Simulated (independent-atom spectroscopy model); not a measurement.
## Simulated characterisation of Ti₂CuS₄

Density 3.814 g/cm³ (from a cell in the Crystallography Open Database); formula mass 288 g/mol; mass fractions Ti 33.3 %, Cu 22.1 %, S 44.6 %.

**Photoelectron survey.** Peak areas are calculated for a homogeneous solid (computed cross sections, dipole angular factors, TPP-2M paths, tabulated binding energies of the elements, no chemical shifts). The TPP-2M gap parameter is set to 0, which shortens the paths if the solid is an insulator. Listed are full shells bound by more than 14 eV, with kinetic energy above 150 eV and area above 1 % of the strongest (a doublet is listed only if both partners pass the cuts on binding and kinetic energy, and then whole if its stronger partner passes 1 %); Auger lines and the 2s levels of N, O and F are left out, and shallow levels are bands in real solids.

Conditions: photon energy 1486.7 eV, 45° between source and analyser.

```
binding energy (eV)  assignment  relative intensity
               32.6       Ti 3p                20.3
               58.7       Ti 3s                10.6
               75.1    Cu 3p3/2                19.6
               77.3    Cu 3p1/2                10.2
              122.5       Cu 3s                10.4
              162.5     S 2p3/2                53.0
              163.6     S 2p1/2                27.1
              230.9        S 2s                58.7
              453.8    Ti 2p3/2                97.7
              460.2    Ti 2p1/2                50.3
              560.9       Ti 2s                52.7
              932.7    Cu 2p3/2               100.0
              952.3    Cu 2p1/2                50.5
             1096.7       Cu 2s                24.2
```

**Core-loss edges.** Calculated core-loss signals from Born partial cross sections, each subshell integrated from its own tabulated edge; fine structure, white lines and giant resonances are missing. Listed are K, p, d and f edges from 35 to 3200 eV; where a pair is split by more than 0.35 of the window only the lower edge is given, and overlap of windows is ignored.

Conditions: 80 keV beam, collection semi-angle 20 mrad, window 200 eV.

```csv
edge (eV),assignment,relative intensity,cross section (b)
75,"Cu M2,3",15.6,61900
162,"S L2,3",100.0,99100
454,"Ti L2,3",8.1,16100
933,"Cu L2,3",0.84,3340
2472,S K,0.058,57.6
```

**Electron-excited X-ray lines.** Simulated for a thin foil from relativistic binary-encounter-Bethe cross sections with tabulated yields, Coster-Kronig feeding and branching; no absorption or detector response. Only a fixed set of main lines is modelled (Kα, Kβ; from Sc Lℓ, Lη, Lα, Lβ1-4,6,15, Lγ1-3; from Gd Mα and Mβ, which are rough), and Siegbahn partners within 80 eV are merged at their weighted mean. Lines under 0.5 % are left out.

Conditions: 200 keV beam, spectrum up to 20 keV.

```csv
energy (keV),assignment,relative intensity
0.395,Ti Lℓ,5.0
0.401,Ti Lη,1.8
0.452,"Ti Lα1,2",12.2
0.458,Ti Lβ1,4.5
0.529,"Ti Lβ3,4",1.7
0.811,Cu Lℓ,1.7
0.929,"Cu Lα1,2",26.8
0.949,Cu Lβ1,6.9
1.022,"Cu Lβ3,4",1.4
2.307,"S Kα1,2",100.0
2.464,"S Kβ1,3",6.2
4.509,"Ti Kα1,2",55.5
4.932,"Ti Kβ1,3",7.2
8.041,"Cu Kα1,2",25.6
8.905,"Cu Kβ1,3",3.4
```

**X-ray optical constants.** Computed refractive index n = 1 − δ + iβ (Henke tables, independent atoms, no near-edge structure). The attenuation length counts photoabsorption alone, and no critical angle is given where β exceeds 0.3 δ.

| hν (eV) | δ | β | attenuation length (μm) | critical angle (°) |
| --- | --- | --- | --- | --- |
| 63.2 | 7.129e-02 | 2.636e-02 | 0.0592 | – |
| 91.84 | 2.926e-02 | 1.269e-02 | 0.0847 | – |
| 183.3 | 7.839e-03 | 9.858e-03 | 0.0546 | – |
| 225 | 7.220e-03 | 6.139e-03 | 0.0714 | – |
| 277 | 5.763e-03 | 3.922e-03 | 0.0908 | – |
| 290 | 5.472e-03 | 3.454e-03 | 0.0985 | – |
| 392.4 | 3.263e-03 | 1.442e-03 | 0.174 | – |
| 4510.8 | 3.608e-05 | 2.453e-06 | 8.92 | 0.487 |
| 8047.8 | 1.163e-05 | 5.564e-07 | 22.0 | 0.276 |
| 20600 | 1.793e-06 | 2.554e-08 | 188 | 0.108 |
| 22162.9 | 1.548e-06 | 1.919e-08 | 232 | 0.101 |

The total electron density is 1.09 per Å³.
